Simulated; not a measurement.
Crystal: YMnO3.

```xyz
10
Lattice="3.6301 0.0000 0.0000 -1.8151 3.1438 0.0000 0.0000 0.0000 11.3535" Properties=species:S:1:pos:R:3 pbc="T T T"
Y     0.0000    0.0000    5.6768
Y     0.0000    0.0000    0.0000
Mn    1.8151    1.0479    8.5151
Mn    0.0000    2.0958    2.8384
O     1.8151    1.0479   10.3650
O     0.0000    2.0958    4.6882
O     1.8151    1.0479    6.6653
O     0.0000    2.0958    0.9885
O     0.0000    0.0000    8.5151
O     0.0000    0.0000    2.8384
```

Measurements of this composition are mostly on another form, of space group No. 185.

Base run:

| Quantity | Value |
| --- | --- |
| Program | unnamed code |
| Functional | PBEsol |
| Potentials or basis | built-in PAW |
| Cutoff | 420 eV (not typed: the program's choice for these potentials) |
| k mesh | 8 × 8 × 3 |
| Occupations | fermi-dirac, width 0.05 eV |
| Spin | no spin polarisation |

Its results: band gap on the k mesh none (metal or under the smearing width); pressure -14.4 GPa; largest force 0.555 eV/Å.

The run is repeated on the same cell with these changes: spin from no spin polarisation to collinear spin, antiferromagnetic start. What comes out?

Band gap on the k mesh none (metal or under the smearing width); pressure -7.8 GPa; net moment 0.00 μB per cell; site moments Y -0.00; Mn +3.11, -3.11; O +0.03, -0.03, +0.06, -0.06 μB; largest force 0.665 eV/Å.

Caveats: semilocal functionals often make such compounds metallic where correlation or magnetic order opens a gap, which also shifts bond lengths; the PAW data sets come from PBE, with cores solved anew for the run's functional, which leaves a small shift of forces and pressure.

Cost: of two timed runs behind this (PBEsol single point; inputs of 10 atoms), the shorter took 3.4 s of wall time and the longer 12 s, on 4 threads of Arm Neoverse V2. Launch command: `dft run input.yaml --threads 4 --pin off --max-ram 11264MiB --backend cpu --events-out ev --progress --plain --runs-dir out`. The hosts were shared with other jobs. The program was a development build.
